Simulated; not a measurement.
# Na3BrO: the band gap up the ladder of functionals

One table from this session's results is given with a row withheld; the runs are named, their logs left out.

The runs shown are made with an electronic-structure code. PAW datasets, plane waves. The values are computed, spin-unpolarised, and not measurements.

## The structure to begin with

The cell was relaxed beforehand with r2SCAN.

It is cubic, Pm-3m (No. 221); a = 4.536 Å in the conventional setting, 18.66 Å³ an atom. Around Na lie 2 O at 2.27 Å and 4 Br at 3.21 Å; around Br lie 12 Na at 3.21 Å; around O lie 6 Na at 2.27 Å.

The structure in full:

```xyz
5
Lattice="4.5358 0.0000 0.0000 0.0000 4.5358 0.0000 0.0000 0.0000 4.5358" Properties=species:S:1:pos:R:3 pbc="T T T"
Na    0.0000    2.2679    2.2679
Na    2.2679    0.0000    2.2679
Na    2.2679    2.2679    0.0000
Br    0.0000    0.0000    0.0000
O     2.2679    2.2679    2.2679
```

The first run:

The input, input.yaml:

```yaml
crystal:
  lattice:
    - [4.5358143295, 0.0, 0.0]
    - [0.0, 4.5358143295, 0.0]
    - [0.0, 0.0, 4.5358143295]
  atoms:
    - { symbol: Na, position: [0.0, 0.5, 0.5] }
    - { symbol: Na, position: [0.5, 0.0, 0.5] }
    - { symbol: Na, position: [0.5, 0.5, 0.0] }
    - { symbol: Br, position: [0.0, 0.0, 0.0] }
    - { symbol: O, position: [0.5, 0.5, 0.5] }
kpoints:
  mp_grid: { grid: [6, 6, 6] }
  band_path:
    path:
      - [[0.0, 0.0, 0.0], [2.126918576664e-52, 0.5, 1.650697482141e-69], [0.5, 0.5, -2.653781940363e-35], [0.0, 0.0, 0.0], [0.5, 0.5, 0.5], [2.126918576664e-52, 0.5, 1.650697482141e-69]]
      - [[0.5, 0.5, 0.5], [0.5, 0.5, -2.653781940363e-35]]
    npoints: 10
hamiltonian:
  xc: pbe
scf:
  occupations: { method: fermi_dirac, width: 0.02 }
  n_extra_bands: 5
output:
  forces: true
  stress: true
  eigenvalues: true
```

The run is started by

```sh
$ dft run input.yaml --threads 4 --pin off --max-ram 5529MiB --backend cpu --events-out ev --progress --plain --runs-dir out
```

Among the steps run: Band structure with PBE; r2SCAN at the same geometry; HSE06; PBE+SOC at the same geometry; PBE0 at the same geometry; LDA at the same geometry; DDH-PBE0 at the same geometry; r2SCAN0 at the same geometry.

One table of the session follows, with a row left open; its other results are not shown here.

```
   level  gap (eV)
     PBE      2.02
  r2SCAN      2.61
   HSE06         ?
 PBE+SOC      2.00
    PBE0      4.09
     LDA      1.87
DDH-PBE0      4.62
 r2SCAN0      4.47
```

**Question.** Estimate the row for HSE06.

As computed: gap (eV): 3.38. In the column «gap (eV)» it lies between r2SCAN (2.61) and PBE0 (4.09).

Meshes: PBE 6×6×6, r2SCAN 6×6×6, HSE06 4×4×4, PBE+SOC 6×6×6, PBE0 4×4×4, LDA 6×6×6, DDH-PBE0 4×4×4, r2SCAN0 4×4×4

In words: LDA gives the least gap, 1.87 eV, and DDH-PBE0 the largest, 4.62 eV. Against HSE06, PBE is short by 1.36 eV, at 60 % of it, and r2SCAN 77 %. PBE0 lies 0.71 eV above HSE06, which differs from it by screening the long-range exchange.

Caveats from the session: Warnings in the runs' records: stress exchange threshold loose, stress scf threshold loose.

Run times: 8 timed runs behind this (inputs of 5 atoms) took 1.7 to 32 s of wall time each (median 15 s), on 4 threads of Arm Neoverse V1. Of these: LDA single point, 1.7 s; PBE band structure, 1.7 s; r2SCAN single point, 3.7 s; HSE06 single point, 22 s; PBE0 single point, 23 s; r2SCAN0 single point, 32 s. Each time covers all that its run computed. The hosts were shared, so the times are rough. The program was a development build.
